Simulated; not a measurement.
# BN (zincblende type): how the settings move a single-point run

Question: which choices in the input matter for BN (zincblende type)?

Program: an electronic-structure code. Level of theory: reference: DFT, LDA, PAW with the program's default frozen-core files, scalar-relativistic. These are calculated values, not measurements.

1 further run of the same task is left out (set aside as unsound or not needed).

## (1) The system as given

The structure is cubic, space group F-43m (No. 216). Conventional cell: a = 3.625 Å, b = 3.625 Å, c = 3.625 Å, α = 90.00°, β = 90.00°, γ = 90.00°. B (site symmetry -43m) has 4 N at 1.57 Å as nearest neighbours. Around N (site symmetry -43m) lie 4 B at 1.57 Å.

Structure file:

```
CELL_PARAMETERS angstrom
0.00000 1.81235 1.81235
1.81235 0.00000 1.81235
1.81235 1.81235 0.00000
ATOMIC_POSITIONS crystal
B 0.00000 0.00000 0.00000
N 0.25000 0.25000 0.25000
```

## (2) The reference run

input.yaml reads:

```yaml
crystal:
  lattice:
    - [0.0, 1.8123531715, 1.8123531715]
    - [1.8123531715, 0.0, 1.8123531715]
    - [1.8123531715, 1.8123531715, 0.0]
  atoms:
    - { symbol: B, position: [0.0, 0.0, 0.0] }
    - { symbol: "N", position: [0.25, 0.25, 0.25] }
kpoints:
  mp_grid: { grid: [16, 16, 16] }
  band_path:
    path:
      - [0.0, 0.0, 0.0]
      - [-0.5, -0.5, 0.0]
      - [-0.375, -0.375, 0.25]
      - [-0.375, 0.0, 0.375]
      - [0.0, 0.0, 0.0]
      - [0.0, 0.0, 0.5]
      - [-0.5, -0.25, 0.25]
      - [-0.5, -0.5, 0.0]
    npoints: 5
scf:
  occupations: { method: fermi_dirac, width: 0.03 }
hamiltonian:
  xc: lda
  pseudopotentials: { kind: paw }
output:
  forces: true
  stress: true
  eigenvalues: true
  efg: { contact_densities: true }
  write_density: true
  write_potential: true
  elf: true
  volumetric_format: npy
```

Started as:

```sh
dft run input.yaml --threads 1 --pin off --max-ram 2048MiB --backend cpu --events-out ev --progress --plain --runs-dir out
```

## (3) Changed: mixing.algorithm broyden, mixing.beta 0.7, mixing.ndim 8

input.yaml: that of step 2 with these lines changed.

```diff
@@ -23,2 +23,3 @@
   occupations: { method: fermi_dirac, width: 0.03 }
+  mixing: { algorithm: broyden, beta: 0.7, ndim: 8 }
 hamiltonian:
```

Before running it: what results should come out? Wanted: for each run, ending; energy change; pressure; gap; force.

The runs gave:

```tsv
run	ending	energy change	pressure (GPa)	gap (eV)	force (eV/Å)	cycles	time
reference	converged	0	-13.8	4.35	0.00	6	2.7 s
1: mixing.algorithm broyden, mixing.beta 0.7, mixing.ndim 8	converged	0.0 meV/atom	-13.8	4.35	0.00	5	2.9 s
```

Residual by cycle in the longest SCF loop of each run; runs are numbered as in the table. The quantity is the density residual dr2, in eV.

```tsv
cycle	reference	run 1
1	0.00453	0.00453
2	4.5e-4	0.00206
3	7.5e-5	4.6e-5
4	7.0e-6	4.9e-8
5	1.6e-7	1.9e-9
6	6.2e-10	-
```

With the changed mixing the energy agrees within 0.5 meV/atom. Cost: 5 SCF cycles against 6. The structure is not at rest: the sound run finds -14 GPa, so these are no properties of the relaxed crystal. 

These are semilocal Kohn-Sham gaps, which aren't the measured quantity. Such gaps usually fall short of the measured ones.

**Sources of the measured values.**

The values concern zinc-blende BN, $F\bar{4}3m$. X-ray diffraction on micron-sized single crystals at 295 K and ambient pressure gives $a = 3.6152 \pm 0.0002$ Å [1]. Powder diffraction on material grown at high pressure and temperature gives $3.616 \pm 0.002$ Å [2], in agreement. Zero-point motion expands this light, stiff lattice by roughly 0.01 Å, and warming to room temperature adds much less, so a static calculation should come out smaller by about that amount.

Compression of single crystals in a diamond anvil cell at 295 K, fitted with the Vinet form, gives $B_0 = 395 \pm 2$ GPa and $B_0' = 3.62 \pm 0.05$ [1]. These uncertainties belong to the fit; the absolute accuracy depends mainly on the ruby pressure standard, here the H2005 scale [1]. Brillouin scattering, quoted from earlier work, gives $400 \pm 20$ GPa [1], a looser check that is independent of that scale. Zero-point motion softens the crystal, so the static bulk modulus is higher by a few percent.

The zone-centre TO mode lies at $1053.93 \pm 0.10$ cm$^{-1}$ at room temperature, a Raman value quoted from earlier work [1]. A mixed-phase film about 20 nm thick on diamond shows it near 1053 cm$^{-1}$ [3]. The TO mode Grüneisen parameter, averaged over isotherms from 300 to 723 K, is $1.257 \pm 0.005$ [1].

Two energies associated with LO phonons are not zone-centre frequencies. Electron energy loss without momentum resolution gives 143 meV at room temperature [4]. Phonon replicas of the PF-1 defect emission at 150 K are spaced by $141 \pm 6$ meV, assigned to the LO mode with the help of a calculated phonon density of states [4]. The usual zone-centre LO energy is near 160 meV, so both are better compared with the density of states.

X-ray absorption peaks, quoted from earlier work, lie at 194.5 and 198.0 eV for the B K-edge and at 406.0, 409.0 and 411.0 eV for the N K-edge [2]. Their separations test a core-hole calculation more directly than the absolute energies, which also depend on edge alignment.

Sources

[1] "Equation of state of cubic boron nitride at high pressures and temperatures" (2007, arXiv:cond-mat/0702656)
[2] "Cubic boron nitride: an experimental and theoretical ELNES study" (2001, arXiv:cond-mat/0101290)
[3] "Structural, optical, and thermal properties of BN thin films grown on diamond via pulsed laser deposition" (2023, arXiv:2305.13306)
[4] "Cubic BN optical gap and intragap optically active defects" (2018, arXiv:1806.11446)
